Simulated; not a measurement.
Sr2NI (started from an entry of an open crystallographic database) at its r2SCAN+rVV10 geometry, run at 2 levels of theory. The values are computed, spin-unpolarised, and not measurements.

The LDA input:
```yaml
crystal:
  lattice:
    - [1.9971499256, 1.1530550472, 7.6944258156]
    - [-1.9971499256, 1.1530550472, 7.6944258156]
    - [0.0, -2.3061100943, 7.6944258156]
  atoms:
    - { symbol: Sr, position: [0.2234635351, 0.2234635351, 0.2234635351] }
    - { symbol: Sr, position: [0.7765364649, 0.7765364649, 0.7765364649] }
    - { symbol: I, position: [0.0, 0.0, 0.0] }
    - { symbol: "N", position: [0.5, 0.5, 0.5] }
kpoints:
  mp_grid: { grid: [8, 8, 8] }
  band_path:
    path:
      - [0.0, 0.0, 0.0]
      - [0.5, 0.5, 0.5]
      - [0.818362141, 0.181637859, 0.5]
      - [0.5, -0.181637859, 0.181637859]
      - [0.5, 0.0, 0.0]
      - [0.3408189295, -0.3408189295, 0.0]
      - [0.6591810705, 0.0, 0.3408189295]
      - [0.5, 0.0, 0.5]
      - [0.0, 0.5, 0.5]
    npoints: 1
hamiltonian:
  xc: lda
scf:
  occupations: { method: fixed }
  n_extra_bands: 5
output:
  forces: true
  stress: true
  eigenvalues: true
```

Main results, then, where recorded, the levels near the gap in eV from the Fermi energy (columns number the bands from 0), one row a point of the path (Γ, T, H₂, H₀, L, S₀, S₂, F, F):
```
Crystal: 4 atoms, lattice volume = 106.313 Å³
Symmetry: 12 space group operations
Space group: R-3m (ITA 166)
```
```
Basis set: ecut = 420 eV, 2077 PW (Γ), FFT grids on a1−a3, a2−a3, a3
k-points: 65 of 512
SCF 1 converged in 6 iterations: F = -14623.233960 eV  dr2 = 7.44e-8
Free energy (F): -14623.233960 eV
Fermi energy:    7.735689 eV
--- Forces (eV/Å), atoms counted from 1 ---
  atom   1  Sr      0.00000      0.00000    -0.09775
  atom   2  Sr      0.00000      0.00000      0.09775
  atom   3  I       0.00000      0.00000      0.00000
  atom   4  N       0.00000      0.00000      0.00000
--- Stress (GPa, compression-positive) ---
       -2.925198       0.000000       0.000000
        0.000000      -2.925198       0.000000
        0.000000       0.000000      -2.504132
  P = ⅓ Tr σ = -2.7848 GPa (-27.848 kbar)
```
```tsv
band_18	band_19	band_20	band_21	band_22	band_23
-0.768	-0.194	-0.194	1.803	3.819	4.156
-1.304	-0.355	-0.355	3.576	3.712	4.193
-0.523	-0.418	-0.030	3.074	3.143	4.061
-0.523	-0.418	-0.030	3.074	3.143	4.061
-1.170	-0.116	-0.032	2.408	3.394	3.894
-0.485	-0.450	-0.030	3.051	3.232	3.890
-0.485	-0.450	-0.030	3.051	3.232	3.890
-0.814	-0.044	0.000	1.841	3.147	3.970
-0.814	-0.044	0.000	1.841	3.147	3.970
```

LDA gives an indirect gap of 1.80 eV, from F to Γ; the least direct gap is 1.84 eV at F. The lowest empty level at F lies only 39 meV higher, so the place of the conduction bottom isn't settled.

r2SCAN. Against the first input these blocks differ (the band path and keys that only write files left aside):
```yaml
hamiltonian:
  xc: r2scan
```

```
Basis set: ecut = 500 eV, 2705 PW (Γ), FFT grids on a1−a3, a2−a3, a3
k-points: 65 of 512
SCF 1 converged in 7 iterations: F = -15028.281989 eV  dr2 = 6.76e-8
Free energy (F): -15028.281989 eV
Fermi energy:    7.999901 eV
--- Forces (eV/Å), atoms counted from 1 ---
  atom   1  Sr      0.00000      0.00000    -0.02034
  atom   2  Sr      0.00000      0.00000      0.02034
  atom   3  I       0.00000      0.00000      0.00000
  atom   4  N       0.00000      0.00000      0.00000
--- Stress (GPa, compression-positive) ---
        0.797784       0.000000       0.000000
        0.000000       0.797784       0.000000
        0.000000       0.000000       0.850159
  P = ⅓ Tr σ = 0.8152 GPa (8.152 kbar)
```
```tsv
band_18	band_19	band_20	band_21	band_22	band_23
-0.761	-0.216	-0.216	2.390	4.408	4.619
-1.292	-0.346	-0.346	4.070	4.265	4.898
-0.476	-0.379	-0.030	3.526	3.555	4.491
-0.476	-0.379	-0.030	3.526	3.555	4.491
-1.071	-0.105	-0.029	2.852	3.796	4.314
-0.441	-0.408	-0.030	3.487	3.665	4.332
-0.441	-0.408	-0.030	3.487	3.665	4.332
-0.771	-0.045	0.000	2.230	3.569	4.566
-0.771	-0.045	0.000	2.230	3.569	4.566
```

With r2SCAN the gap is 2.23 eV and direct, at F. The mean pressure at these positions is +0.82 GPa, compression counted positive.

Totals of different functionals can't be compared.

Spin-orbit coupling is left out, which matters wherever the heavy atoms make up the band edges.

Timing: 5 timed runs behind this (inputs of 4 atoms) took 12 s to 2.7 min of wall time each (median 30 s), on 2 threads of Arm Neoverse N1. For example: LDA single point, 12 s; r2SCAN single point, 30 s; r2SCAN+rVV10 relaxation, 2.7 min. Launch command: `dft run input.yaml --threads 2 --pin off --max-ram 2211MiB --backend cpu --events-out ev --progress --plain --runs-dir out`. Each time covers all that its run computed. The hosts were shared with other jobs. The program was a development build.
